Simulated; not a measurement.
The system is V.

```
CELL_PARAMETERS angstrom
-1.51435 1.51435 1.51435
1.51435 -1.51435 1.51435
1.51435 1.51435 -1.51435
ATOMIC_POSITIONS crystal
V 0.00000 0.00000 0.00000
```

* Program: an electronic-structure code
* Task: relaxation of cell and atoms
* Functional: RPBE
* Dispersion: D3(BJ)
* Potentials or basis: all-electron LAPW, scalar-relativistic
* Basis error allowed: 0.001 eV/atom
* k mesh: 12 × 12 × 12
* Occupations: fermi-dirac, width 0.05 eV
* Spin: collinear spin, ferromagnetic start
* Starting moments: [2.0] μB

At the start: volume 13.89 Å³/atom.

Q: Where does the relaxation end?

A: Over 6 steps the energy falls by 559.6 meV/atom and the volume is 10.68 Å³/atom (-23.1 %); space group Im-3m (No. 229, to 0.05 Å); moment 0.00 μB per cell.

Step by step:
| step | energy change (eV) | largest force (eV/Å) | volume (Å³) |
| --- | --- | --- | --- |
| 1 | 0.0000 | 0.0000 | 13.89 |
| 2 | -0.4479 | 0.0000 | 11.96 |
| 3 | -0.5378 | 0.0000 | 10.19 |
| 4 | -0.5590 | 0.0000 | 10.77 |
| 5 | -0.5596 | 0.0000 | 10.68 |
| 6 | -0.5596 | 0.0000 | 10.68 |

Final structure:
```
V
1.0
    -1.38747    1.38747    1.38747
     1.38747   -1.38747    1.38747
     1.38747    1.38747   -1.38747
V
1
Cartesian
  0.0000 0.0000 0.0000
```

Caveat: the volume moved by over 15 %; the volume moved by -23 % from the deposited cell, more than functionals usually miss; the starting moments weren't kept.

Cost: the RPBE+D3(BJ) cell relaxation behind this took 25 s on 2 threads of Arm Neoverse V1, with a peak memory of 0.34 GiB. Command: `dft run input.yaml --threads 2 --pin off --max-ram 6144MiB --backend cpu --events-out ev --progress --plain --runs-dir out`. The host was shared, so the time is rough. The program was a development build.
